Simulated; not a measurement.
# SrB6 (Pm-3m): equation of state

How stiff is SrB6 in PBEsol, and what volume does it want? The cell is scaled to several volumes.

Everything below comes from runs of the program. Logs are shortened: lines on timing, memory, paths and dates and some standing lists are left out, and cuts for length are marked.

**1. The crystal as given**

The structure is cubic, space group Pm-3m (No. 221). Conventional cell: a = 4.190 Å, b = 4.190 Å, c = 4.190 Å, α = 90.00°, β = 90.00°, γ = 90.00°. Sr (site symmetry m-3m) is surrounded by 24 B at 3.09 Å. Around B (site symmetry 4mm) lie 5 B at 1.73 to 1.74 Å.

**2. Single point, PBEsol, 9.88 Å³/atom (volume scaled by 0.94)**

input.yaml reads:

```yaml
crystal:
  lattice:
    - [4.1044657955, 0.0, 0.0]
    - [0.0, 4.1044657955, 0.0]
    - [0.0, 0.0, 4.1044657955]
  atoms:
    - { symbol: Sr, position: [0.0, 0.0, 0.0] }
    - { symbol: B, position: [0.5, 0.793, 0.5] }
    - { symbol: B, position: [0.5, 0.207, 0.5] }
    - { symbol: B, position: [0.793, 0.5, 0.5] }
    - { symbol: B, position: [0.207, 0.5, 0.5] }
    - { symbol: B, position: [0.5, 0.5, 0.793] }
    - { symbol: B, position: [0.5, 0.5, 0.207] }
hamiltonian:
  xc: pbesol
  pseudopotentials: { kind: paw }
kpoints:
  mp_grid: { grid: [6, 6, 6] }
scf:
  occupations: { method: fermi_dirac, width: 0.05 }
output:
  forces: true
  stress: true
  eigenvalues: true
```

Potentials or basis: built-in PAW.

The run is started by

```console
$ dft run input.yaml --threads 4 --pin off --max-ram 11264MiB --backend cpu --events-out ev --progress --plain --runs-dir out
```

Standard output:

```text
Warning: RAYON_NUM_THREADS=4 ignored (pool sized by the plan → 4); use --threads N
Engine: dft, aarch64-unknown-linux-gnu
Pseudopotentials: kind: paw
Pseudopotential: Sr, paw, valence charge 10, recommended cutoff 420 eV (normal), Sr.paw
Pseudopotential: B, paw, valence charge 3, recommended cutoff 420 eV (normal), B.paw
Functional definition: PBEsol
  exchange = pbesol_x
  correlation = pbesol_c
Crystal: 7 atoms, lattice volume = 69.146 Å³
Basis set: ecut = 420 eV, 1357 PW (Γ), exchange–correlation on 60×60×60 points (8 copies of the dense FFT grid, shifted against one another)
Bands: 21, of which v1, the nominal top of the filled ones, is band 14 counted from 1 (13 counted from 0)
Symmetry: 48 space group operations
Space group: Pm-3m (ITA 221), of the structure as read, at distance tolerance 4.1e-5 Å
k-points: 20 of 216
Non-local potential: Sr, projectors of the file, l = 0: 3, l = 1: 2, l = 2: 2
Non-local potential: B, projectors of the file, l = 0: 2, l = 1: 2, l = 2: 1
PAW form: soft (Blöchl's): semilocal exchange-correlation on the pseudo side does not see the compensation charge
PAW frozen core: Sr, regenerated for the run's functional, and the local potential with it (the file was generated under x = pbe(κ = 0.804, μ = 0.2195149727645171), c = pbe(β = 0.06672455060314922))
PAW frozen core: B, regenerated for the run's functional, and the local potential with it (the file was generated under x = pbe(κ = 0.804, μ = 0.2195149727645171), c = pbe(β = 0.06672455060314922))
PAW one-centre angular grid: Sr, 110 points (default); XC on 64 Gauss nodes
PAW one-centre angular grid: B, 110 points (default); XC on 64 Gauss nodes
Initial density: superposition of atomic densities (neutral atoms: chi_scale 0, normalization atom), corrected by the library's trained network
Initial wavefunctions: pseudopotential atomic-orbital guess
Functional: x = pbesol(κ = 0.804, μ = 0.12345679012345678), c = pbesol(β = 0.046)
SCF iter   1: F=—  HF=-4411.179331 eV  |F-HF|=—  |Δ(HF+E_count)|=         —  Δρ=3.42e-3  dr2=1.33e-2  ethr=1.77e-3  ⟨swp⟩=9.7  Hψ=2917  notcnv=0  defer=3
preconditioner: auto → Kerker (q_TF=auto, 2.347 Å⁻¹)  [metal: Δε(μ)=0.088 eV  Ē_g=13.326 eV  σ=0.050 eV  W_gap=0.38  n_scr=18 (ndim 8)  ℏωp=22.8 eV  f_vac=0.000  D(μ)=0.35/eV (n_scr^D=0)]
SCF iter   2: F=—  HF=-4411.177696 eV  |F-HF|=—  |Δ(HF+E_count)|=   1.64e-3  Δρ=2.31e-3  dr2=7.91e-3  ethr=4.76e-5  ⟨swp⟩=1.9  Hψ=749  notcnv=0  defer=11
SCF iter   3: F=—  HF=-4411.175327 eV  |F-HF|=—  |Δ(HF+E_count)|=   2.37e-3  Δρ=5.56e-4  dr2=1.48e-4  ethr=2.82e-5  ⟨swp⟩=2.1  Hψ=615  notcnv=0  defer=13
SCF iter   4: F=—  HF=-4411.175317 eV  |F-HF|=—  |Δ(HF+E_count)|=   1.01e-5  Δρ=1.98e-4  dr2=3.41e-5  ethr=5.29e-7  ⟨swp⟩=2.0  Hψ=553  notcnv=0  defer=4
automatic band count: iteration 4 solves 20 bands in place of 21: the levels show a gap, and the empty bands left out lie too high to hold charge; the band table lists the bands solved (type scf.n_extra_bands for more)
SCF iter   5: F=—  HF=-4411.175349 eV  |F-HF|=—  |Δ(HF+E_count)|=   3.17e-5  Δρ=5.64e-5  dr2=4.05e-6  ethr=1.22e-7  ⟨swp⟩=1.8  Hψ=533  notcnv=0  defer=4
SCF iter   6: F=—  HF=-4411.175349 eV  |F-HF|=—  |Δ(HF+E_count)|=   3.07e-7  Δρ=1.34e-5  dr2=3.63e-7  ethr=1.45e-8  ⟨swp⟩=2.4  Hψ=583  notcnv=0  defer=4
SCF iter   7: F=-4411.175349 eV  HF=-4411.175349 eV  |F-HF|=2.93e-8  |Δ(HF+E_count)|=   8.77e-8  Δρ=4.32e-6  dr2=3.41e-8  ethr=3.57e-10  ⟨swp⟩=9.3  Hψ=2040  notcnv=0
SCF 1 converged in 7 iterations: F = -4411.175349 eV  dr2 = 3.41e-8
SCF converged after 7 iterations
Free energy (F): -4411.175349 eV
Harris-Foulkes:  -4411.175349 eV  (|F-HF|=2.93e-8)
Internal energy: -4411.172568 eV  (E = F + TS)
E sigma→0 (E₀):  -4411.173959 eV
Entropy (-TS):   -0.002781 eV (-0.397 meV/atom)
Fermi energy:    9.331694 eV
--- Per-component energies (eV) ---
  E_band       = -12.754154
  E_kinetic    = 555.825370
  E_local      = -725.552257  (includes V_loc(G=0)·N_el)
  E_nonlocal   = 273.002005
  E_hartree    = 170.249426
  E_xc         = -369.706791
  E_vxc        = -398.005900  (∫ρ·V_xc dr)
  E_paw        = -3098.021640  (= ΣΔE_a)
  E_vpaw       = -58.522390  (= ΣTr[D̂ρ^β])
  E_aug_tail   = -0.000017  (compensation charges beyond the density's cutoff)
  E_ewald      = -1217.191278
  E_core_change = 0.222613  (= ΣΔE_core)
  E_smearing   = -0.002781  (= −TS)
  E_closure    = -0.000000  (closes the sum)
  Σ components = -4411.175349   (vs F -4411.175349, Δ=0.00e0)
--- Forces (eV/Å), atoms counted from 1 ---
  atom   1  Sr    -0.00000000     0.00000000     0.00000000
  atom   2  B      0.00000000     1.46134073    -0.00000000
  atom   3  B     -0.00000000    -1.46134073     0.00000000
  atom   4  B      1.46134073    -0.00000000     0.00000000
  atom   5  B     -1.46134073     0.00000000     0.00000000
  atom   6  B      0.00000000    -0.00000000     1.46134073
  atom   7  B      0.00000000     0.00000000    -1.46134073
  max |Σ_I F_I| component: 4.46e-16 eV/Å
--- Stress (GPa, compression-positive) ---
       10.093614      -0.000000       0.000000
        0.000000      10.093614       0.000000
        0.000000       0.000000      10.093614
  P = ⅓ Tr σ = 10.0936 GPa (100.936 kbar)
--- Band table (eV; the first three rows and the last of 20) ---
  k-point 0: bands = ["-24.8921", "-6.9859", "-6.9859", "-6.9859", "-5.3310", "2.5391", "2.9112", "2.9112", "2.9112", "4.3641", "4.3641", "8.9480", "8.9480", "8.9480", "12.4691", "12.4691", "12.4691", "13.6725", "13.6725", "16.2316"]
  k-point 1: bands = ["-24.8893", "-7.1166", "-6.9749", "-6.9749", "-5.1643", "1.4936", "2.9495", "2.9495", "3.2776", "4.4709", "5.4213", "8.3542", "8.3542", "9.0323", "11.1196", "13.1473", "13.1473", "13.9662", "15.2874", "15.7681"]
  k-point 2: bands = ["-24.8837", "-7.3354", "-6.9527", "-6.9527", "-4.8518", "0.4581", "3.0319", "3.0319", "3.5627", "4.7169", "7.0464", "7.5357", "7.5357", "9.2180", "9.8136", "13.3852", "13.3852", "14.3761", "15.0441", "15.4214"]
  k-point 19: bands = ["-24.8598", "-7.1490", "-7.1490", "-7.1490", "-4.5851", "0.9073", "0.9073", "0.9073", "5.5897", "5.5897", "5.5897", "8.4725", "8.4725", "8.4725", "14.5858", "15.2408", "16.6088", "16.6088", "16.6088", "16.6585"]
```

It took 0.71 s on 4 threads of Arm Neoverse V2, shared host; peak memory 0.34 GiB.

Results:

| Item | Value |
| --- | --- |
| Free energy | -4411.1753 eV |
| Pressure | 10.1 GPa |
| Largest force | 1.461 eV/Å |
| Band gap on the k mesh | none (metal or under the smearing width) |

Caveat: the PAW data sets come from PBE, with cores solved anew for the run's functional, which leaves a small shift of forces and pressure; forces of over 1 eV/Å show positions far from the minimum, so gaps and moduli don't describe the material at rest.

**3. Single point, PBEsol, 10.09 Å³/atom (volume scaled by 0.96)**

Changes to input.yaml since step 2:

```diff
@@ -2,5 +2,5 @@
   lattice:
-    - [4.1044657955, 0.0, 0.0]
-    - [0.0, 4.1044657955, 0.0]
-    - [0.0, 0.0, 4.1044657955]
+    - [4.1333714366, 0.0, 0.0]
+    - [0.0, 4.1333714366, 0.0]
+    - [0.0, 0.0, 4.1333714366]
   atoms:
```

Potentials or basis: built-in PAW.

The run is started by

```console
$ dft run input.yaml --threads 4 --pin off --max-ram 11264MiB --backend cpu --events-out ev --progress --plain --runs-dir out
```

It took 0.76 s on 4 threads of Arm Neoverse V2, shared host; peak memory 0.34 GiB.

Results (log left out):

- Free energy: -4411.2501 eV
- Pressure: 6.2 GPa
- Largest force: 1.281 eV/Å
- Band gap on the k mesh: none (metal or under the smearing width)

Caveat: the PAW data sets come from PBE, with cores solved anew for the run's functional, which leaves a small shift of forces and pressure; forces of over 1 eV/Å show positions far from the minimum, so gaps and moduli don't describe the material at rest.

**4. Single point, PBEsol, 10.30 Å³/atom (volume scaled by 0.98)**

Changes to input.yaml since step 3:

```diff
@@ -2,5 +2,5 @@
   lattice:
-    - [4.1333714366, 0.0, 0.0]
-    - [0.0, 4.1333714366, 0.0]
-    - [0.0, 0.0, 4.1333714366]
+    - [4.1618783473, 0.0, 0.0]
+    - [0.0, 4.1618783473, 0.0]
+    - [0.0, 0.0, 4.1618783473]
   atoms:
```

The run is started by

```console
$ dft run input.yaml --threads 4 --pin off --max-ram 11264MiB --backend cpu --events-out ev --progress --plain --runs-dir out
```

Run time: 0.87 s. Hardware: 4 threads of Arm Neoverse V2, shared host; peak memory 0.35 GiB.

The run converged. Its results:

| Quantity | Value |
| --- | --- |
| Free energy | -4411.2908 eV |
| Pressure | 2.7 GPa |
| Largest force | 1.111 eV/Å |
| Band gap on the k mesh | 0.05 eV, direct |

Caveat: the PAW data sets come from PBE, with cores solved anew for the run's functional, which leaves a small shift of forces and pressure; forces of over 1 eV/Å show positions far from the minimum, so gaps and moduli don't describe the material at rest.

**5. Single point, PBEsol, 10.51 Å³/atom**

Changes to input.yaml since step 4:

```diff
@@ -2,5 +2,5 @@
   lattice:
-    - [4.1618783473, 0.0, 0.0]
-    - [0.0, 4.1618783473, 0.0]
-    - [0.0, 0.0, 4.1618783473]
+    - [4.19, 0.0, 0.0]
+    - [0.0, 4.19, 0.0]
+    - [0.0, 0.0, 4.19]
   atoms:
```

The run is started by

```console
$ dft run input.yaml --threads 4 --pin off --max-ram 11264MiB --backend cpu --events-out ev --progress --plain --runs-dir out
```

Run time: 0.72 s. Hardware: 4 threads of Arm Neoverse V2, shared host; peak memory 0.35 GiB.

Results (log left out):

| Property | Result |
| --- | --- |
| Free energy | -4411.3005 eV |
| Pressure | -0.5 GPa |
| Largest force | 0.952 eV/Å |
| Band gap on the k mesh | 0.08 eV, direct |

Caveat: the PAW data sets come from PBE, with cores solved anew for the run's functional, which leaves a small shift of forces and pressure.

**6. Single point, PBEsol, 10.72 Å³/atom (volume scaled by 1.02)**

Changes to input.yaml since step 5:

```diff
@@ -2,5 +2,5 @@
   lattice:
-    - [4.19, 0.0, 0.0]
-    - [0.0, 4.19, 0.0]
-    - [0.0, 0.0, 4.19]
+    - [4.2177491531, 0.0, 0.0]
+    - [0.0, 4.2177491531, 0.0]
+    - [0.0, 0.0, 4.2177491531]
   atoms:
```

Potentials or basis: built-in PAW.

The run is started by

```console
$ dft run input.yaml --threads 4 --pin off --max-ram 11264MiB --backend cpu --events-out ev --progress --plain --runs-dir out
```

Run time: 0.81 s. Hardware: 4 threads of Arm Neoverse V2, shared host; peak memory 0.35 GiB.

Results (log left out):

| Property | Result |
| --- | --- |
| Free energy | -4411.2821 eV |
| Pressure | -3.5 GPa |
| Largest force | 0.801 eV/Å |
| Band gap on the k mesh | 0.11 eV, direct |

Caveat: the PAW data sets come from PBE, with cores solved anew for the run's functional, which leaves a small shift of forces and pressure.

**7. Single point, PBEsol, 10.93 Å³/atom (volume scaled by 1.04)**

Changes to input.yaml since step 6:

```diff
@@ -2,5 +2,5 @@
   lattice:
-    - [4.2177491531, 0.0, 0.0]
-    - [0.0, 4.2177491531, 0.0]
-    - [0.0, 0.0, 4.2177491531]
+    - [4.245137902, 0.0, 0.0]
+    - [0.0, 4.245137902, 0.0]
+    - [0.0, 0.0, 4.245137902]
   atoms:
@@ -24 +24,5 @@
   eigenvalues: true
+  write_density: true
+  write_potential: true
+  elf: true
+  volumetric_format: npy
```

The run is started by

```console
$ dft run input.yaml --threads 4 --pin off --max-ram 11264MiB --backend cpu --events-out ev --progress --plain --runs-dir out
```

It took 1 s on 4 threads of Arm Neoverse V2, shared host; peak memory 0.36 GiB.

It converged, with:

- Free energy: -4411.2379 eV
- Pressure: -6.1 GPa
- Largest force: 0.660 eV/Å
- Band gap on the k mesh: 0.14 eV, direct

Caveat: the PAW data sets come from PBE, with cores solved anew for the run's functional, which leaves a small shift of forces and pressure.

**8. Single point, PBEsol, 11.14 Å³/atom (volume scaled by 1.06)**

Changes to input.yaml since step 7:

```diff
@@ -2,5 +2,5 @@
   lattice:
-    - [4.245137902, 0.0, 0.0]
-    - [0.0, 4.245137902, 0.0]
-    - [0.0, 0.0, 4.245137902]
+    - [4.2721777259, 0.0, 0.0]
+    - [0.0, 4.2721777259, 0.0]
+    - [0.0, 0.0, 4.2721777259]
   atoms:
```

The run is started by

```console
$ dft run input.yaml --threads 4 --pin off --max-ram 11264MiB --backend cpu --events-out ev --progress --plain --runs-dir out
```

Wall time 1.1 s (4 threads of Arm Neoverse V2, shared host); peak memory 0.36 GiB.

Results (log left out):

```yaml
Free_energy: -4411.1699 eV
Pressure: -8.6 GPa
Largest_force: 0.527 eV/Å
Band_gap_on_the_k_mesh: 0.17 eV, direct
```

Caveat: the PAW data sets come from PBE, with cores solved anew for the run's functional, which leaves a small shift of forces and pressure.

**9. Equation of state, PBEsol**

Potentials or basis: built-in PAW.

No new run: the results of the series are fitted here.

Results:

- Equilibrium volume: 10.47 Å³/atom
- Bulk modulus at fixed shape and positions: 156 GPa
- Pressure derivative of the bulk modulus: 3.5

Energy against volume, from the lowest point:
```csv
volume (Å³/atom),energy (meV/atom)
9.878,17.87
10.088,7.19
10.298,1.38
10.509,0.00
10.719,2.62
10.929,8.93
11.139,18.64
```

Caveat: the cell was scaled at fixed shape and fractional positions, which overstates the stiffness of a crystal with free parameters, most of all of layers and chains.
